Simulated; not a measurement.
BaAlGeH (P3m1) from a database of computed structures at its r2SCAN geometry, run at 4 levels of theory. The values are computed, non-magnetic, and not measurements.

The PBE+SOC input:
```yaml
crystal:
  lattice:
    - [4.3464855165, 0.0, 0.0]
    - [-2.1732427582, 3.7641668745, 0.0]
    - [0.0, 0.0, 5.2603264789]
  atoms:
    - { symbol: Ba, position: [0.3333333333, 0.6666666667, 0.1017621453] }
    - { symbol: Al, position: [0.0, 0.0, 0.6414790113] }
    - { symbol: Ge, position: [0.6666666667, 0.3333333333, 0.5542842498] }
    - { symbol: H, position: [0.0, 0.0, 0.9684755936] }
kpoints:
  mp_grid: { grid: [12, 12, 6] }
  band_path:
    path:
      - [0.0, 0.0, 0.0]
      - [0.5, 0.0, 0.0]
      - [0.3333333333, 0.3333333333, 0.0]
      - [0.0, 0.0, 0.5]
      - [0.5, 0.0, 0.5]
      - [0.3333333333, 0.3333333333, 0.5]
      - [-0.033854, 0.015625, -0.5]
      - [0.0, 0.453125, -0.145833]
      - [0.0, 0.4166666667, -0.1666666667]
    npoints: 1
hamiltonian:
  xc: pbe
scf:
  occupations: { method: fermi_dirac, width: 0.02 }
  n_extra_bands: 10
magnetization:
  noncollinear: true
  spin_orbit: true
output:
  forces: true
  stress: true
  eigenvalues: true
```

Main results, then, where recorded, the levels near the gap in eV from the Fermi energy (columns number the bands from 0), one row a point of the path (Γ, M, K, A, L, H, H–A (0.95), (0, 0.453, -0.146), (0, 0.417, -1/6)):
```
Crystal: 4 atoms, lattice volume = 86.064 Å³
Symmetry: 6 space group operations + 6 with time reversal
Magnetic group: BNS 156.50 (UNI 1280)
```
```
Basis set: ecut = 420 eV, 1715 PW (Γ)
k-points: 100 of 864 (time reversal used)
SCF 1 converged in 8 iterations: F = -10804.890577 eV  dr2 = 3.45e-8
Free energy (F): -10804.890577 eV
Fermi energy:    7.966234 eV
--- Forces (eV/Å), atoms counted from 1 ---
  atom   1  Ba      0.00000      0.00000    -0.00894
  atom   2  Al      0.00000      0.00000    -0.07521
  atom   3  Ge      0.00000      0.00000    -0.05035
  atom   4  H       0.00000      0.00000      0.13441
--- Stress (GPa, compression-positive) ---
        0.739785       0.000000       0.000000
        0.000000       0.739785       0.000000
        0.000000       0.000000       0.299044
  P = ⅓ Tr σ = 0.5929 GPa (5.929 kbar)
```
```tsv
band_22	band_23	band_24	band_25	band_26	band_27	band_28	band_29	band_30	band_31	band_32	band_33
-1.160	-1.160	-0.782	-0.782	-0.704	-0.704	0.804	0.804	2.869	2.869	2.930	2.930
-3.465	-3.465	-1.462	-1.462	-0.854	-0.854	0.408	0.408	1.995	1.995	2.713	2.713
-3.439	-3.386	-3.077	-3.052	-1.096	-1.087	0.933	0.969	2.480	2.515	3.578	3.591
-0.524	-0.524	-0.393	-0.393	-0.354	-0.354	0.986	0.986	1.628	1.628	1.632	1.632
-3.630	-3.630	-1.923	-1.923	-1.148	-1.148	1.317	1.317	3.112	3.112	3.665	3.665
-3.439	-3.312	-2.619	-2.544	-0.874	-0.730	2.761	2.768	3.292	3.332	4.093	4.104
-0.671	-0.578	-0.502	-0.417	-0.363	-0.334	1.060	1.069	1.661	1.667	1.672	1.679
-3.383	-3.338	-1.546	-1.542	-0.841	-0.825	0.364	0.383	2.024	2.052	2.951	2.952
-3.285	-3.233	-1.535	-1.530	-0.791	-0.767	0.384	0.407	1.946	1.964	2.970	2.973
```

PBE+SOC gives an indirect gap of 0.70 eV, from H–A (0.95 of the way from H) to k = (0, 0.453, -0.146); the least direct gap is 1.15 eV at k = (0, 0.417, -1/6).

Question: In the first input these blocks are replaced (the band path and keys that only write files left aside):
```yaml
hamiltonian:
  xc: r2scan
scf:
  occupations: { method: fixed }
  n_extra_bands: 5
```
(magnetization left out)
What comes out?

Answer:
```
Basis set: ecut = 500 eV, 2173 PW (Γ)
k-points: 100 of 864 (time reversal used)
SCF 1 converged in 7 iterations: F = -10826.283338 eV  dr2 = 4.29e-9
Free energy (F): -10826.283338 eV
Fermi energy:    7.455460 eV
--- Forces (eV/Å), atoms counted from 1 ---
  atom   1  Ba      0.00000      0.00000    -0.00065
  atom   2  Al      0.00000      0.00000      0.00096
  atom   3  Ge      0.00000      0.00000    -0.00813
  atom   4  H       0.00000      0.00000      0.00778
--- Stress (GPa, compression-positive) ---
       -0.010400       0.000000       0.000000
        0.000000      -0.010400       0.000000
        0.000000       0.000000       0.097848
  P = ⅓ Tr σ = 0.0257 GPa (0.257 kbar)
```
```tsv
band_11	band_12	band_13	band_14	band_15	band_16
-0.693	-0.318	-0.318	1.554	3.618	3.618
-3.193	-1.095	-0.415	1.052	2.837	3.491
-3.054	-2.788	-0.681	1.642	3.274	4.381
-0.023	0.000	0.000	1.825	2.338	2.338
-3.357	-1.553	-0.722	2.028	3.962	4.507
-3.107	-2.262	-0.388	3.688	4.195	4.925
-0.177	-0.029	0.031	1.893	2.374	2.383
-3.089	-1.175	-0.402	1.049	2.860	3.733
-2.983	-1.162	-0.351	1.076	2.782	3.752
```
With r2SCAN the valence top lies at H–A (0.95 of the way from H) and the conduction bottom at k = (0, 0.453, -0.146), 1.02 eV higher; the smallest vertical gap, at k = (0, 0.417, -1/6), is 1.43 eV. The mean stress is close to zero (0.03 GPa).

HSE06. Against the first input these blocks differ (the band path and keys that only write files left aside):
```yaml
kpoints:
  mp_grid: { grid: [6, 6, 4] }
hamiltonian:
  xc: hse06
scf:
  occupations: { method: fixed }
  n_extra_bands: 5
```
(magnetization left out)

```
Basis set: ecut = 420 eV, 1715 PW (Γ)
k-points: 24 of 144 (time reversal used)
SCF 1 stopped early in 4 iterations: F = -10800.017275 eV  dr2 = 2.69e-6
Exchange kernel: α = 0.2500, screened, ω = 0.2079 Å⁻¹, Wigner–Seitz truncation, v(0) = 1046.5919 eV·Å³, q-mesh 6×6×4
SCF 2 stopped early in 7 iterations: F = -10806.323325 eV  dr2 = 8.80e-7
hybrid outer 1: dexx = +8.984e-3 eV, tail = 2.15e-5 eV
SCF 3 converged in 5 iterations: F = -10806.323552 eV  dr2 = 8.74e-10
hybrid outer 2: dexx = +6.812e-7 eV, tail = 8.68e-9 eV, Δε = 3.69e-3 eV, ΔF = 5.53e-4 eV/Å
Free energy (F): -10806.323552 eV
Fermi energy:    7.277579 eV
--- Forces (eV/Å), atoms counted from 1 ---
  atom   1  Ba      0.00000      0.00000    -0.03484
  atom   2  Al      0.00000      0.00000    -0.00063
  atom   3  Ge      0.00000      0.00000    -0.02849
  atom   4  H       0.00000      0.00000      0.06401
--- Stress (GPa, compression-positive) ---
       -0.102573       0.000000       0.000000
        0.000000      -0.102573       0.000000
        0.000000       0.000000      -0.281765
  P = ⅓ Tr σ = -0.1623 GPa (-1.623 kbar)
```
```tsv
band_11	band_12	band_13	band_14	band_15	band_16
-0.813	-0.341	-0.341	1.784	3.992	3.992
-3.448	-1.166	-0.449	1.220	3.039	3.782
-3.298	-2.998	-0.741	1.853	3.510	4.707
-0.063	0.000	0.000	2.058	2.619	2.619
-3.651	-1.652	-0.855	2.252	4.226	4.811
-3.383	-2.431	-0.494	3.802	4.524	5.281
-0.200	-0.030	0.010	2.129	2.655	2.663
-3.341	-1.250	-0.450	1.217	3.044	4.033
-3.227	-1.236	-0.400	1.246	2.956	4.055
```

HSE06 gives an indirect gap of 1.21 eV, from H–A (0.95 of the way from H) to k = (0, 0.453, -0.146); the least direct gap is 1.65 eV at k = (0, 0.417, -1/6). The mean stress, -0.2 GPa, is small, and the program warns that its thresholds are loose for a hybrid's stress.

Question: In the first input these blocks are replaced (the band path and keys that only write files left aside):
```yaml
crystal:
  host: atoms
kpoints:
  mp_grid: { grid: [6, 6, 4] }
hamiltonian:
  xc:
    exchange: pbe
    correlation: pbe
    exx: { coeff: inverse_dielectric }
scf:
  occupations: { method: fixed }
  n_extra_bands: 5
```
(magnetization left out)
What comes out?

Answer:
```
ε∞ on k-mesh 6×6×4 of a primitive cell: xx 15.8823, yy 15.8823, zz 12.2343; 3/Tr ε∞, of that cell with its empty space = 0.06818340932825179
Basis set: ecut = 420 eV, 1715 PW (Γ)
k-points: 24 of 144 (time reversal used)
SCF 1 stopped early in 4 iterations: F = -10800.018389 eV  dr2 = 2.38e-6
SCF 2 converged in 7 iterations: F = -10801.478744 eV  dr2 = 2.68e-8
hybrid outer 1: dexx = +3.523e-4 eV, tail = 1.78e-7 eV
SCF 3 converged in 3 iterations: F = -10801.478749 eV  dr2 = 3.91e-10
hybrid outer 2: dexx = +1.315e-9 eV, tail = 8.71e-10 eV, Δε = 2.63e-4 eV, ΔF = 2.14e-4 eV/Å
Free energy (F): -10801.478749 eV
Fermi energy:    7.408992 eV
--- Forces (eV/Å), atoms counted from 1 ---
  atom   1  Ba      0.00000      0.00000    -0.01763
  atom   2  Al      0.00000      0.00000    -0.05265
  atom   3  Ge      0.00000      0.00000    -0.03824
  atom   4  H       0.00000      0.00000      0.10851
--- Stress (GPa, compression-positive) ---
        0.498088       0.000000       0.000000
        0.000000       0.498088       0.000000
        0.000000       0.000000       0.048941
  P = ⅓ Tr σ = 0.3484 GPa (3.484 kbar)
```
```tsv
band_11	band_12	band_13	band_14	band_15	band_16
-0.786	-0.343	-0.343	1.514	3.664	3.664
-3.196	-1.089	-0.455	1.070	2.738	3.465
-3.120	-2.776	-0.715	1.648	3.236	4.359
-0.047	0.000	0.000	1.719	2.354	2.354
-3.375	-1.568	-0.795	2.028	3.880	4.445
-3.112	-2.273	-0.440	3.506	4.106	4.898
-0.202	-0.029	0.024	1.794	2.389	2.397
-3.089	-1.174	-0.439	1.042	2.771	3.708
-2.984	-1.162	-0.385	1.066	2.684	3.729
```
The DDH-PBE0 gap is indirect, 1.02 eV (H–A (0.95 of the way from H) to k = (0, 0.453, -0.146)), below the direct gap of 1.45 eV at k = (0, 0.417, -1/6). The mean stress, +0.3 GPa, is small, and the program warns that its thresholds are loose for a hybrid's stress.

The hybrids run on coarser meshes, which limits their stresses and small splittings of levels.

Totals of different functionals, or with and without spin-orbit coupling, can't be compared.

Only the levels marked +SOC include spin-orbit coupling.

The meshes of the hybrids are coarse, so their gaps aren't converged to the digits shown.

Time and hardware: 8 timed runs behind this (inputs of 4 atoms) needed 16 s to 4.1 min of wall time each (median 49 s), on 2 threads of Arm Neoverse V1. Among them: PBE band structure, 16 s; PBE relaxation, 17 s; r2SCAN single point, 25 s; r2SCAN relaxation, 30 s; HSE06 single point, 2.9 min. Launch command: `dft run input.yaml --threads 2 --pin off --max-ram 2211MiB --backend cpu --events-out ev --progress --plain --runs-dir out`. This isn't a like-for-like benchmark. The machines were shared, and the program was a development build.
